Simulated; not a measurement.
A vibration from a frozen displacement in NbP2

Theory: DFT PBEsol, scalar-relativistic, plane waves, PAW. Cutoff 420 eV, Γ-centred 16×16×8 k-points, Gaussian smearing of 0.15 eV. No spin polarisation. Energies are free energies at this smearing, counted from the undisturbed cell; pressure is positive in compression.

Reference structure (relaxed at this level; it needn't be the usual structure):

```
Nb P
1.0
     4.40904   -1.62019    0.00910
     4.40904    1.62019    0.00910
    -3.63971    0.00000    6.55182
Nb P
2 4
Direct
  0.84074 0.84074 0.79995
  0.15926 0.15926 0.20005
  0.59721 0.59721 0.89865
  0.40279 0.40279 0.10135
  0.13438 0.13438 0.52592
  0.86562 0.86562 0.47408
```

Atom 3 (P) is moved by x along the Cartesian unit vector (0.000, 0.000, 1.000); the cell and all other atoms stay fixed. The cell's volume is 93.71 Å³; the moved atoms weigh 30.974 u together and the others 278.734 u.

```csv
x (Å),ΔE (meV/cell),total force on the moved atoms along the move (eV/Å),pressure (GPa)
-0.1000,40.88,0.7879,-0.4837
-0.0333,4.77,0.2822,-0.1930
0.0000,0.00,0.0013,-0.0041
0.0667,20.23,-0.6216,0.4714
```

Problem. What frequency belongs to this motion?

Solution. The force constant is k = −dF/dx = 8.736 eV/Å², from the parabola through x = -0.0333, 0 and 0.0667. In every cell the moved atoms swing against the rest, so the mass is μ = m₁m₂/(m₁ + m₂) = 27.876 u, and ν̃ = 521.5 cm⁻¹ × √(|k|/μ) = 292 cm⁻¹. Steps this long are already anharmonic: the energies of the same points give k = 8.934 eV/Å², so the harmonic k is uncertain by that gap or more. The pattern needn't be a normal mode: ν̃² is then a weighted mean of the squared nonzero frequencies at the zone centre of this cell, so it lies between the lowest and the highest of them.

Problem. How far does the harmonic law reach?

Solution. At x = -0.100 Å, kx²/2 = 43.68 meV against the computed 40.88 meV (-6.4 %): the well is still close to harmonic there.

In a metal these slopes depend on the k mesh and the smearing.

Run times: 4 of the runs behind this (PBEsol single point; inputs of 6 atoms) took 32 s to 2.2 min of wall time each, on 1 to 2 threads of Arm Neoverse V2. Launch command of the longest: `dft run input.yaml --threads 1 --pin off --max-ram 2560MiB --backend cpu --events-out ev --progress --plain --runs-dir out`. The hosts were shared, and the program was a development build.
